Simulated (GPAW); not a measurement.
# HgS (Fm-3m) in GPAW: a series of runs

Aim: see how the results for HgS move with the level of theory and the settings. Levels: PBE, LDA. Tasks: single point.

All numbers are computed with GPAW 26.7.0; they aren't measurements. Logs are shortened: lines on timing, memory, paths and dates and some standing lists are left out, and cuts for length are marked. The log counts tension as positive stress, the text compression.

### 1 The structure

Symmetry: Fm-3m, No. 225, cubic system. Conventional cell: a = 5.582 Å, b = 5.582 Å, c = 5.582 Å, α = 90.00°, β = 90.00°, γ = 90.00°. Hg (site symmetry m-3m) is surrounded by 6 S at 2.79 Å. S (site symmetry m-3m) is surrounded by 6 Hg at 2.79 Å.

Measurements of this composition are mostly on another form, of space group No. 152.

### 2 Single point, PBE

Contents of run.py:

```python
from ase.dft.bandgap import bandgap
from ase.io import read, write
from ase.units import Bohr, GPa
from gpaw import GPAW, PW
from gpaw.elf import elf_from_dft_calculation

atoms = read('POSCAR')

calc = GPAW(mode=PW(600),
            xc='PBE',
            kpts={'size': (8, 8, 8), 'gamma': True},
            occupations={'name': 'methfessel-paxton', 'order': 0, 'width': 0.03},
            nbands=18,
            convergence={'density': 1e-05, 'energy': 1e-05},
            maxiter=150,
            txt='gpaw.txt')
atoms.calc = calc
energy = atoms.get_potential_energy()
forces = atoms.get_forces()
stress = atoms.get_stress()
calc.write('gs.gpw')
write('result.traj', atoms)
print(f'Energy: {energy:.6f} eV')
print('Forces (eV/A):')
print(forces.round(4))
print('Stress (GPa):', (stress / GPa).round(3))
print('Fermi level:', round(calc.get_fermi_level(), 4), 'eV')
print(f'Gap: {bandgap(calc)[0]:.4f} eV, direct: {bandgap(calc, direct=True)[0]:.4f} eV')

# fields on the real-space grid
write('density.cube', atoms, data=calc.get_pseudo_density() * Bohr**3)
write('potential.cube', atoms, data=calc.get_electrostatic_potential())
write('elf.cube', atoms, data=elf_from_dft_calculation(calc).data)
```

Contents of POSCAR:

```
HgS
1.0
    0.0000000000      2.7907650000      2.7907650000
    2.7907650000      0.0000000000      2.7907650000
    2.7907650000      2.7907650000      0.0000000000
Hg S
1 1
Direct
    0.0000000000      0.0000000000      0.0000000000
    0.5000000000      0.5000000000      0.5000000000
```

Potentials or basis: GPAW PAW data sets (gpaw-data 1.2.1), pw.

On the command line:

```
$ OMP_NUM_THREADS=1 python run.py
```

gpaw.txt:

```text
__  _  _
 | _ |_)|_||  |
 |__||  | ||/\| - 26.7.0

Input parameters:
  mode=PW(ecut=600.0),
  convergence={'density': 1e-05, 'energy': 1e-05},
  kpts=MonkhorstPack(size=(8, 8, 8), gamma=True),
  maxiter=150,
  nbands=18,
  occupations=Occupations(name='methfessel-paxton', order=0, width=0.03),
  xc=XC(name='PBE')

Diagonalizing LCAO Hamiltonian
Converting LCAO to pw mode

                S

       Hg

Atoms  # Å, Bohr magnetons
|   | symbol |        x |        y |        z |    initial magnetic moments |
|---|--------|----------|----------|----------|-----------------------------|
| 0 |     Hg | 0.000000 | 0.000000 | 0.000000 | ( 0.0000,  0.0000,  0.0000) |
| 1 |      S | 2.790765 | 2.790765 | 2.790765 | ( 0.0000,  0.0000,  0.0000) |

Unit cell  # Å
| periodic |        x |        y |        z |  lengths |    angles |
|----------|----------|----------|----------|----------|-----------|
|      yes | 0.000000 | 2.790765 | 2.790765 | 3.946738 | 60.000000 |
|      yes | 2.790765 | 0.000000 | 2.790765 | 3.946738 | 60.000000 |
|      yes | 2.790765 | 2.790765 | 0.000000 | 3.946738 | 60.000000 |

Number of symmetries: 48
Symmetry operations  # r_c * U_cc + t_c -> r_c
|    | kind |            matrix            |
|----|------|------------------------------|
|  0 |  σ   |  1, 0, 0,  1, 0,-1,  1,-1, 0 |
|  1 |  C2  |  1, 0, 0,  1,-1, 0,  1, 0,-1 |
|  2 |  E   |  1, 0, 0,  0, 1, 0,  0, 0, 1 |
|  3 |  σ   |  1, 0, 0,  0, 0, 1,  0, 1, 0 |
|  4 |  C4  |  1, 0,-1,  1, 0, 0,  1,-1, 0 |
|  5 |  S6  |  1, 0,-1,  1,-1, 0,  1, 0, 0 |
|  6 |  σ   |  1, 0,-1,  0, 1,-1,  0, 0,-1 |
|  7 |  C3  |  1, 0,-1,  0, 0,-1,  0, 1,-1 |
|  8 |  S6  |  1,-1, 0,  1, 0, 0,  1, 0,-1 |
|  9 |  C4  |  1,-1, 0,  1, 0,-1,  1, 0, 0 |
| 10 |  C3  |  1,-1, 0,  0,-1, 1,  0,-1, 0 |
| 11 |  σ   |  1,-1, 0,  0,-1, 0,  0,-1, 1 |
| 12 |  σ   |  0, 1, 0,  1, 0, 0,  0, 0, 1 |
| 13 |  C4  |  0, 1, 0,  0, 1,-1, -1, 1, 0 |
| 14 |  C3  |  0, 1, 0,  0, 0, 1,  1, 0, 0 |
| 15 |  S6  |  0, 1, 0, -1, 1, 0,  0, 1,-1 |
| 16 |  C2  |  0, 1,-1,  1, 0,-1,  0, 0,-1 |
| 17 |  σ   |  0, 1,-1,  0, 1, 0, -1, 1, 0 |
| 18 |  S4  |  0, 1,-1,  0, 0,-1,  1, 0,-1 |
| 19 |  C4  |  0, 1,-1, -1, 1, 0,  0, 1, 0 |
| 20 |  C3  |  0, 0, 1,  1, 0, 0,  0, 1, 0 |
| 21 |  σ   |  0, 0, 1,  0, 1, 0,  1, 0, 0 |
| 22 |  S6  |  0, 0, 1,  0,-1, 1, -1, 0, 1 |
| 23 |  C4  |  0, 0, 1, -1, 0, 1,  0,-1, 1 |
| 24 |  S4  |  0, 0,-1,  1, 0,-1,  0, 1,-1 |
| 25 |  C3  |  0, 0,-1,  0, 1,-1,  1, 0,-1 |
| 26 |  C2  |  0, 0,-1,  0,-1, 0, -1, 0, 0 |
| 27 |  S6  |  0, 0,-1, -1, 0, 0,  0,-1, 0 |
| 28 |  S4  |  0,-1, 1,  1,-1, 0,  0,-1, 0 |
| 29 |  C4  |  0,-1, 1,  0, 0, 1, -1, 0, 1 |
| 30 |  C2  |  0,-1, 1,  0,-1, 0,  1,-1, 0 |
| 31 |  σ   |  0,-1, 1, -1, 0, 1,  0, 0, 1 |
| 32 |  C3  |  0,-1, 0,  1,-1, 0,  0,-1, 1 |
| 33 |  S6  |  0,-1, 0,  0, 0,-1, -1, 0, 0 |
| 34 |  S4  |  0,-1, 0,  0,-1, 1,  1,-1, 0 |
| 35 |  C2  |  0,-1, 0, -1, 0, 0,  0, 0,-1 |
| 36 |  C2  | -1, 1, 0,  0, 1, 0,  0, 1,-1 |
| 37 |  S6  | -1, 1, 0,  0, 1,-1,  0, 1, 0 |
| 38 |  S4  | -1, 1, 0, -1, 0, 1, -1, 0, 0 |
| 39 |  C3  | -1, 1, 0, -1, 0, 0, -1, 0, 1 |
| 40 |  S6  | -1, 0, 1,  0, 0, 1,  0,-1, 1 |
| 41 |  C2  | -1, 0, 1,  0,-1, 1,  0, 0, 1 |
| 42 |  C3  | -1, 0, 1, -1, 1, 0, -1, 0, 0 |
| 43 |  S4  | -1, 0, 1, -1, 0, 0, -1, 1, 0 |
| 44 |  C2  | -1, 0, 0,  0, 0,-1,  0,-1, 0 |
| 45 |  i   | -1, 0, 0,  0,-1, 0,  0, 0,-1 |
| 46 |  σ   | -1, 0, 0, -1, 1, 0, -1, 0, 1 |
| 47 |  C2  | -1, 0, 0, -1, 0, 1, -1, 1, 0 |

BZ-sampling:
  Number of BZ points: 512
  Number of IBZ points: 29

  Monkhorst-Pack size: [8, 8, 8]
  Monkhorst-Pack shift: [0.0625, 0.0625, 0.0625]

K-points  # in reciprocal-cell coordinates
|     |                                coordinates |     weight |
|-----|--------------------------------------------|------------|
|   0 | (  0.00000000,   0.00000000,   0.00000000) | 0.00195312 |
|   1 | (  0.12500000,   0.12500000,   0.00000000) | 0.01171875 |
|   2 | (  0.12500000,   0.12500000,   0.12500000) | 0.01562500 |
|   3 | (  0.25000000,   0.12500000,   0.12500000) | 0.02343750 |
|   4 | (  0.25000000,   0.25000000,   0.00000000) | 0.01171875 |
|   5 | (  0.25000000,   0.25000000,   0.12500000) | 0.04687500 |
|   6 | (  0.25000000,   0.25000000,   0.25000000) | 0.01562500 |
|   7 | (  0.37500000,   0.25000000,  -0.37500000) | 0.04687500 |
|   8 | (  0.37500000,   0.25000000,   0.12500000) | 0.04687500 |
|   9 | (  0.37500000,   0.25000000,   0.25000000) | 0.04687500 |
| ... |                                            |            |
|  28 | (  0.50000000,   0.50000000,   0.50000000) | 0.00781250 |

Plane wave coefficients: 1475
Cutoff: 600.0 eV

Spin-components: 1 (collinear spins)
Bands:           18
Projectors:      11
Spin-degeneracy: 2
Datatype:        complex128

Parallelization:
  kpt:    1
  domain: 1
  band:   1

Density:
  Valence electrons: 24.0
  Components: 1
  Grid points: [24 24 24]
  Charge: 0.0  # |e|

Potential:
  Grid points: [24 24 24]

species:
  Hg:
    name:    Mercury
    Z:       80.0
    valence: 18
    core:    62
    charge:  0.0  # [|e|]
    compensation charges:
      type: gauss
      rc: 0.41  # [Å]
      lmax: 2
    cutoffs:
      filter: 2.17  # [Å]
      core: 2.06  # [Å]
    projectors
    | kind |    occ | energy [eV] | rcut [Å] |
    |------|--------|-------------|----------|
    |   6s |  2.000 |      -6.783 |    1.307 |
    |   5p |  6.000 |     -66.572 |    1.291 |
    |   6p |  0.000 |      -1.056 |    1.291 |
    |   5d | 10.000 |      -9.891 |    1.302 |
    |    s |        |      20.429 |    1.307 |
    |    d |        |      17.320 |    1.302 |

    Using partial waves for Hg as LCAO basis

  S:
    name:    Sulfur
    Z:       16.0
    valence: 6
    core:    10
    charge:  0.0  # [|e|]
    compensation charges:
      type: gauss
      rc: 0.24  # [Å]
      lmax: 2
    cutoffs:
      filter: 1.77  # [Å]
      core: 1.66  # [Å]
    projectors
    | kind |    occ | energy [eV] | rcut [Å] |
    |------|--------|-------------|----------|
    |   3s |  2.000 |     -17.254 |    0.974 |
    |   3p |  4.000 |      -7.008 |    0.979 |
    |    s |        |       9.957 |    0.974 |
    |    p |        |      20.203 |    0.979 |
    |    d |        |       0.000 |    0.900 |

    Using partial waves for S as LCAO basis

Reference energy: -544013.398625  # eV

eigensolver:
  PPCG
  Converge bands: occupied
  niter=2

density mixing:
  MSR1-Mixer
  Pratt-step length: 0.05
  Maximum mixing coefficient: 0.75
  Old densities: 10
  SVD Regularization: 0.005
  Good broyden scale: 1.0
  Trust region scale: 1.0
  Backstep threshold: 4.0
  History deletion threshold: 6.0
  Fourier metric: weight=20.0, sigma=0.015

occupation numbers:
  Methfessel-Paxton:
    width: 0.0300  # eV
    order: 0

poisson solver:
  ecut: 4800.0  # eV

xc functional:
  name: PBE with 2 nearest neighbor stencil

convergence criteria:
- Maximum integral of absolute [dens]ity change: 1e-05 electrons / valence electron
- Maximum [total energy] change in last 3 cyles: 1e-05 eV / valence electron
- Maximum integral of absolute [eigenst]ate change: 4e-08 eV^2 / valence electron
maximum number of iterations: 150

SCF iterations
|iter     | |      energy | eigst |  dens |
|---------|-|-------------|-------|-------|
|iter:   1| |   -5.345107 | -0.18 |       |
|iter:   2| |   -5.241914 | -2.13 | -1.26 |
|iter:   3| |   -4.997812 | -1.91 | -1.32 |
|iter:   4| |   -5.013342 | -2.62 | -1.76 |
|iter:   5| |   -5.021576 | -3.06 | -2.14 |
|iter:   6| |   -5.022266 | -4.26 | -3.02 |
|iter:   7| |   -5.022339 | -5.13 | -3.74 |
|iter:   8| |   -5.022341c| -6.52 | -4.32 |
|iter:   9| |   -5.022341c| -7.53c| -5.09c|

Converged in 9 steps
Energy contributions relative to reference atoms: (reference = -544013.398625)

Energy contributions:
  Kinetic:          26.974247
  Coulomb:         -22.141608
  Zero:             -2.105483
  External:          0.000000
  Xc:               -7.749229
  Entropy:          -0.000536
  Spinorbit:         0.000000
  ----------------------------
  Free energy:      -5.022610
  Extrapolated:     -5.022341

dipole moment: (-19.090609, -19.090609, -19.090609)  # |e|*Ang

Fermi level: 5.706
Eigenvalues  # (at kpt = [0.000, 0.000, 0.000])
| band index |      eig [eV] | occ [0-2] |
|------------|---------------|-----------|
|          0 |       -56.937 |     2.000 |
|        ... |               |           |
|          5 |        -0.566 |     2.000 |
|          6 |        -0.566 |     2.000 |
|          7 |        -0.561 |     2.000 |
|          8 |        -0.561 |     2.000 |
|          9 |         4.495 |     2.000 |
|         10 |         4.495 |     2.000 |
|         11 |         4.495 |     2.000 |
|         12 |         4.960 |     2.000 |
|         13 |        15.255 |     0.000 |
|         14 |        15.255 |     0.000 |
|         15 |        15.255 |     0.000 |
|         16 |        16.690 |     0.000 |
|         17 |        16.690 |     0.000 |

No gap
No difference between direct/indirect transitions

Forces  # eV/Ang
|        x |       y |        z |
|----------|---------|----------|
|  0.00000 | 0.00000 | -0.00000 |  # Hg   0
| -0.00000 | 0.00000 |  0.00000 |  # S    1

Stress tensor  # eV/Ang^3
|         x |        y |         z |
|-----------|----------|-----------|
|  0.001778 | 0.000000 | -0.000000 |
|  0.000000 | 0.001778 |  0.000000 |
| -0.000000 | 0.000000 |  0.001778 |

# Writing to gs.gpw (mode='')
```

Wall time 14 s (1 thread of Arm Neoverse V2, shared host); peak memory 0.16 GiB.

Results:

- Free energy: -5.0226 eV
- Pressure: -0.3 GPa
- Band gap on the k mesh: none (metal or under the smearing width)

### 3 Single point, LDA

Contents of run.py:

```python
from ase.dft.bandgap import bandgap
from ase.io import read, write
from ase.units import GPa
from gpaw import GPAW, PW

atoms = read('POSCAR')

calc = GPAW(mode=PW(600),
            xc='LDA',
            kpts={'size': (8, 8, 8), 'gamma': True},
            occupations={'name': 'methfessel-paxton', 'order': 0, 'width': 0.02},
            nbands=18,
            convergence={'density': 1e-05, 'energy': 1e-05},
            maxiter=150,
            txt='gpaw.txt')
atoms.calc = calc
energy = atoms.get_potential_energy()
forces = atoms.get_forces()
stress = atoms.get_stress()
calc.write('gs.gpw')
write('result.traj', atoms)
print(f'Energy: {energy:.6f} eV')
print('Forces (eV/A):')
print(forces.round(4))
print('Stress (GPa):', (stress / GPa).round(3))
print('Fermi level:', round(calc.get_fermi_level(), 4), 'eV')
print(f'Gap: {bandgap(calc)[0]:.4f} eV, direct: {bandgap(calc, direct=True)[0]:.4f} eV')
```

POSCAR is that of step 2.

Potentials or basis: the program's PAW data sets (release 1.2.1) made for this functional, pw.

On the command line:

```
$ OMP_NUM_THREADS=1 python run.py
```

Wall time 13 s (1 thread of Arm Neoverse V2, shared host); peak memory 0.16 GiB.

It converged, with:

| Item | Value |
| --- | --- |
| Free energy | -6.5283 eV |
| Pressure | -6.8 GPa |
| Band gap on the k mesh | none (metal or under the smearing width) |

Levels at points of the mesh, in eV from the Fermi level:
| k point | band 8 | band 9 | band 10 | band 11 | band 12 | band 13 | band 14 |
| --- | --- | --- | --- | --- | --- | --- | --- |
| (0.00, 0.00, 0.00) | -6.29 | -6.29 | -1.22 | -1.22 | -1.22 | -0.95 | 9.47 |
| (0.50, 0.50, 0.00) | -5.86 | -5.28 | -4.37 | -2.46 | -2.46 | -1.67 | 6.57 |
| (0.50, 0.50, 0.50) | -5.97 | -5.97 | -4.89 | 0.13 | 0.13 | 2.98 | 4.74 |

The run has no spin-orbit coupling, so splittings on Hg are missing.
